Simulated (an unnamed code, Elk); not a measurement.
## EuSe: Fourier components of the all-electron density

```xyz
2
Lattice="0.0000 3.0890 3.0890 3.0890 0.0000 3.0890 3.0890 3.0890 0.0000" Properties=species:S:1:pos:R:3 pbc="T T T"
Eu    0.0000    0.0000    0.0000
Se    3.0890    3.0890    3.0890
```

Atom numbers follow the list: Eu1, Se2.

The cell is COD entry 1537358, as deposited and not checked against the literature; nothing was relaxed. It is an old determination, and later ones may differ.

Where the f shell is localised, expect the real compound to differ from this run without U.

Runs of this kind can end on a higher state of the open shell or of the magnetic order, so this needn't be the ground state of the method.

No spin–orbit coupling, which matters for the heavy atoms here.

All numbers below come from DFT, PBE, all-electron APW+lo, Dirac cores, scalar-relativistic bands (Elk 11.2.3 with local patches).

Sampling and basis: a Γ-centred 8×8×8 k mesh, Fermi–Dirac smearing of 0.0544 eV, R·Kmax = 8 on the mean sphere radius, lmax = 10, spin-polarised from start moments Eu1 up, ending with a cell moment of 7.00 μB; the unnamed code's LAPW agrees with Elk's plain run of this crystal in finding no gap and within 0.2 μB a magnetic atom in the moment (where the two part, Elk's levels and gaps are left out).

|F| is in electrons for the cell listed above (2 atoms), for atoms at rest (no thermal factor, no anomalous dispersion); h k l refer to that cell's reciprocal vectors, one member of each set of equal d and |F|.

```tsv
h k l	count	d (Å)	sin θ/λ (1/Å)	F modulus (e)
0 1 0	8	3.5669	0.140	26.02
0 1 1	6	3.0890	0.162	83.19
2 1 1	12	2.1843	0.229	?
0 1 2	24	1.8627	0.268	22.85
2 0 0	8	1.7834	0.280	70.09
0 2 2	6	1.5445	0.324	66.09
1 -2 0	24	1.4173	0.353	?
1 2 3	24	1.3814	0.362	62.70
2 3 3	24	1.2611	0.396	59.86
3 1 3	24	1.1890	0.421	18.58
0 3 0	8	1.1890	0.421	18.58
2 2 4	12	1.0921	0.458	55.26
2 -2 -1	48	1.0443	0.479	17.42
3 -1 0	24	1.0297	0.486	53.32
3 3 0	6	1.0297	0.486	53.33
3 4 1	24	0.9768	0.512	51.56
4 3 4	24	0.9421	0.531	16.57
0 2 4	24	0.9314	0.537	49.94
4 0 0	8	0.8917	0.561	48.46
5 2 2	24	0.8651	0.578	15.90
3 0 4	24	0.8651	0.578	15.91
3 1 -2	24	0.8567	0.584	47.07
2 -3 1	48	0.8256	0.606	?
4 5 4	24	0.8043	0.622	15.35
2 4 -1	48	0.8043	0.622	15.35
0 4 4	6	0.7722	0.647	43.46
5 5 3	24	0.7548	0.662	14.88
0 1 5	24	0.7492	0.667	42.40
4 3 -1	24	0.7492	0.667	42.40
3 3 -2	36	0.7281	0.687	41.41
```

(1) Fill in the row 2 1 1.

(2) Fill in the row 1 -2 0.

(3) Fill in the row 2 -3 1.

(4) What is F(000)?

## Answers

(1) |F| = 75.46 e.

(2) |F| = 20.27 e.

(3) |F| = 45.79 e.

(4) The number of electrons in the cell, 97.

Wall time of the runs with 2 atoms in the input: unnamed code, 2.3 min on one thread of Arm Neoverse V1. The unnamed code was a development build.
